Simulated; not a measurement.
# LuBi2IO4: a short molecular-dynamics run, part 2 of 2

What does LuBi2IO4 do over 40 steps of 2 fs under a Nosé-Hoover thermostat at 2000 K? The cell is a database structure of 8 atoms, taken as it stands, without a relaxation.

DFT PBE, plane waves, PAW, scalar-relativistic, no spin polarisation. The steps go on from the part before.

### Step 4. What the atoms did

The trajectory, every 2 steps (energies from step 0); msd is the mean square displacement from the start, the centre of mass held:

```csv
time (fs),T (K),potential energy change (meV/atom),conserved energy change (meV/atom),msd Bi (Å²),msd I (Å²),msd O (Å²),msd Lu (Å²)
0.0,2000,0.0,0.00,0.000,0.000,0.000,0.000
4.0,1878,13.9,0.08,0.000,0.000,0.005,0.000
8.0,1566,49.4,0.34,0.001,0.001,0.018,0.001
12.0,1207,90.5,0.66,0.003,0.002,0.034,0.003
16.0,968,118.0,0.80,0.005,0.004,0.048,0.004
20.0,924,123.2,0.67,0.008,0.006,0.055,0.007
24.0,1015,113.3,0.47,0.012,0.009,0.056,0.009
28.0,1135,100.6,0.37,0.016,0.012,0.054,0.011
32.0,1219,92.1,0.34,0.020,0.015,0.050,0.014
36.0,1243,90.8,0.31,0.025,0.019,0.047,0.016
40.0,1187,98.7,0.29,0.031,0.023,0.047,0.018
44.0,1049,116.0,0.38,0.036,0.027,0.047,0.020
48.0,887,136.2,0.60,0.042,0.032,0.047,0.021
52.0,819,145.7,0.79,0.048,0.037,0.044,0.023
56.0,940,133.7,0.71,0.054,0.042,0.037,0.024
60.0,1213,105.1,0.39,0.061,0.047,0.028,0.024
64.0,1473,78.9,0.14,0.067,0.053,0.022,0.024
68.0,1571,72.0,0.13,0.073,0.059,0.023,0.024
72.0,1473,87.4,0.29,0.080,0.065,0.034,0.023
76.0,1252,116.7,0.52,0.086,0.071,0.052,0.022
80.0,1020,146.6,0.69,0.092,0.076,0.074,0.020
```

time (fs), T (K) and a bar:
```
      0.0       2000 ##############################
      4.0       1878 ###########################
      6.0       1739 #######################
     10.0       1382 ##############
     14.0       1064 ######
     18.0        923 ###
     20.0        924 ###
     24.0       1015 #####
     28.0       1135 ########
     32.0       1219 ##########
     34.0       1240 ###########
     38.0       1226 ##########
     42.0       1127 ########
     46.0        965 ####
     48.0        887 ##
     52.0        819 
     56.0        940 ###
     60.0       1213 ##########
     62.0       1356 ##############
     66.0       1547 ##################
     70.0       1544 ##################
     74.0       1371 ##############
     76.0       1252 ###########
     80.0       1020 #####
```

### Step 5. Positions and forces

Extended XYZ, with forces in eV/Å:

```xyz
8
Lattice="3.850 0.000 0.000 0.000 3.850 0.000 0.000 0.000 9.490" Properties=species:S:1:pos:R:3:forces:R:3 pbc="T T T" time_fs=10.0 T=1382 dE=0.5644
Bi    1.937    1.968    7.052    1.141   -0.575   -0.889
Bi    1.921    1.878    2.430    0.478    0.165    0.905
I    -0.036   -0.004    4.726    0.240   -0.081    0.058
O     1.851   -0.117    8.234    1.504    0.665   -0.484
O     0.217    1.808    8.144   -2.716    0.240    0.670
O     1.859   -0.025    1.309    0.849   -0.179    0.333
O     0.085    1.851    1.358   -1.380    0.409   -0.503
Lu    0.000    0.038    0.019   -0.115   -0.643   -0.089
8
Lattice="3.850 0.000 0.000 0.000 3.850 0.000 0.000 0.000 9.490" Properties=species:S:1:pos:R:3:forces:R:3 pbc="T T T" time_fs=20.0 T=924 dE=0.9858
Bi    1.955    2.008    7.050    1.227   -0.975   -0.978
Bi    1.920    1.833    2.422    0.547    0.303    1.065
I    -0.069   -0.009    4.707    0.338   -0.130    0.116
O     1.862   -0.196    8.281    1.675    1.004   -0.419
O     0.282    1.707    8.162   -3.033    0.646    0.178
O     1.840   -0.061    1.308    1.055   -0.190    0.500
O     0.093    1.801    1.360   -1.621    0.727   -0.345
Lu    0.000    0.072    0.037   -0.187   -1.385   -0.118
8
Lattice="3.850 0.000 0.000 0.000 3.850 0.000 0.000 0.000 9.490" Properties=species:S:1:pos:R:3:forces:R:3 pbc="T T T" time_fs=30.0 T=1184 dE=0.7647
Bi    1.978    2.045    7.045    0.294   -1.479   -0.197
Bi    1.921    1.788    2.420    0.032    0.417    1.037
I    -0.101   -0.016    4.689    0.289   -0.168    0.221
O     1.966   -0.215    8.303    0.360    1.105   -0.210
O     0.176    1.647    8.183   -1.007    1.572   -1.393
O     1.881   -0.107    1.335    0.381    0.049    0.254
O     0.009    1.794    1.344   -0.460    0.790    0.235
Lu   -0.002    0.098    0.055    0.110   -2.285    0.054
8
Lattice="3.850 0.000 0.000 0.000 3.850 0.000 0.000 0.000 9.490" Properties=species:S:1:pos:R:3:forces:R:3 pbc="T T T" time_fs=40.0 T=1187 dE=0.7897
Bi    2.002    2.075    7.038   -0.275   -1.278   -0.031
Bi    1.922    1.745    2.422   -0.574    0.552    1.478
I    -0.131   -0.023    4.672    0.192   -0.157    0.264
O     2.092   -0.170    8.311   -1.360    0.810   -0.418
O     0.006    1.676    8.132    0.889    1.243   -0.892
O     1.945   -0.150    1.377   -0.481    0.376   -0.184
O    -0.101    1.832    1.337    1.013    0.398   -0.048
Lu   -0.002    0.113    0.073    0.596   -1.945   -0.167
8
Lattice="3.850 0.000 0.000 0.000 3.850 0.000 0.000 0.000 9.490" Properties=species:S:1:pos:R:3:forces:R:3 pbc="T T T" time_fs=50.0 T=833 dE=1.1457
Bi    2.026    2.099    7.030   -1.621   -0.618   -0.837
Bi    1.920    1.704    2.432   -0.830    0.780    1.842
I    -0.159   -0.032    4.657    0.165   -0.090    0.184
O     2.141   -0.075    8.293   -2.211    0.446   -0.476
O    -0.110    1.776    8.034    3.080    0.260    1.119
O     1.983   -0.171    1.408   -0.909    0.585   -0.534
O    -0.156    1.894    1.325    1.768   -0.195   -0.535
Lu    0.000    0.118    0.090    0.557   -1.170   -0.764
8
Lattice="3.850 0.000 0.000 0.000 3.850 0.000 0.000 0.000 9.490" Properties=species:S:1:pos:R:3:forces:R:3 pbc="T T T" time_fs=60.0 T=1213 dE=0.8406
Bi    2.042    2.121    7.019   -1.659   -0.448   -0.636
Bi    1.915    1.665    2.450   -0.384    1.278    1.350
I    -0.187   -0.041    4.643    0.312    0.011    0.044
O     2.066    0.050    8.249   -1.208    0.188   -0.142
O    -0.056    1.900    7.993    2.401    0.132    1.512
O     1.969   -0.159    1.410   -0.680    0.330   -0.619
O    -0.112    1.947    1.287    1.001   -0.588    0.008
Lu    0.006    0.115    0.104    0.218   -0.903   -1.517
8
Lattice="3.850 0.000 0.000 0.000 3.850 0.000 0.000 0.000 9.490" Properties=species:S:1:pos:R:3:forces:R:3 pbc="T T T" time_fs=70.0 T=1544 dE=0.6177
Bi    2.053    2.142    7.005   -0.241   -0.332    0.488
Bi    1.908    1.632    2.474   -0.041    1.709    0.555
I    -0.214   -0.051    4.629    0.574    0.119   -0.069
O     1.919    0.189    8.193    0.713   -0.260   -0.062
O     0.133    2.037    8.037   -0.854    0.269    0.604
O     1.916   -0.128    1.375    0.049   -0.140   -0.371
O    -0.007    1.967    1.249   -0.236   -0.624    0.819
Lu    0.013    0.108    0.109    0.036   -0.741   -1.964
8
Lattice="3.850 0.000 0.000 0.000 3.850 0.000 0.000 0.000 9.490" Properties=species:S:1:pos:R:3:forces:R:3 pbc="T T T" time_fs=80.0 T=1020 dE=1.1728
Bi    2.061    2.162    6.992    0.269    0.034    0.859
Bi    1.900    1.605    2.502    0.073    1.713   -0.149
I    -0.236   -0.060    4.614    0.806    0.163   -0.080
O     1.808    0.316    8.131    1.979   -0.725   -0.179
O     0.284    2.192    8.121   -2.706    0.036    0.047
O     1.865   -0.104    1.317    0.899   -0.343    0.117
O     0.088    1.951    1.257   -1.169   -0.338    1.054
Lu    0.020    0.096    0.104   -0.153   -0.539   -1.669
```

### Step 6. Outcome

This closing draws on all 2 parts.

| quantity | value |
| --- | --- |
| length | 40 steps of 2 fs |
| temperature, first and last step | 2000 and 1020 K |
| temperature, second half | mean 1175 K, from 819 to 1571 K |
| potential energy, second half | +112 meV/atom from the start |
| largest change of the conserved energy | 0.80 meV/atom |
| mean square displacement, second half | Bi 0.061, I 0.048, O 0.040, Lu 0.022 Å² |

In words: Against a set 2000 K the second half averages 1175 K with a spread of 246 K (in equilibrium 8 atoms would scatter by about 617 K, over a far longer run); 112 meV/atom has gone into potential energy, and a thermostat that acts over some 100 fs has not made it up in 80 fs. The conserved energy strays from its start by at most 0.80 meV/atom, 0.6 % of the mean kinetic energy, so a step of 2 fs is short enough over this time. No atom gets farther than 0.39 Å from its start, with the drift of the whole removed, against a typical distance of 2.2 Å between sites at the start. Averages from a run of 80 fs with 8 atoms are rough.

The run behind this (8 atoms in its input) took 7.9 min (wall time) on 2 threads of Arm Neoverse N1, with a peak memory of 0.73 GiB. Launch command: `dft run input.yaml --threads 2 --pin off --max-ram 2560MiB --backend cpu --events-out ev --progress --plain --runs-dir out`. The host was shared with other jobs. The program was a development build.
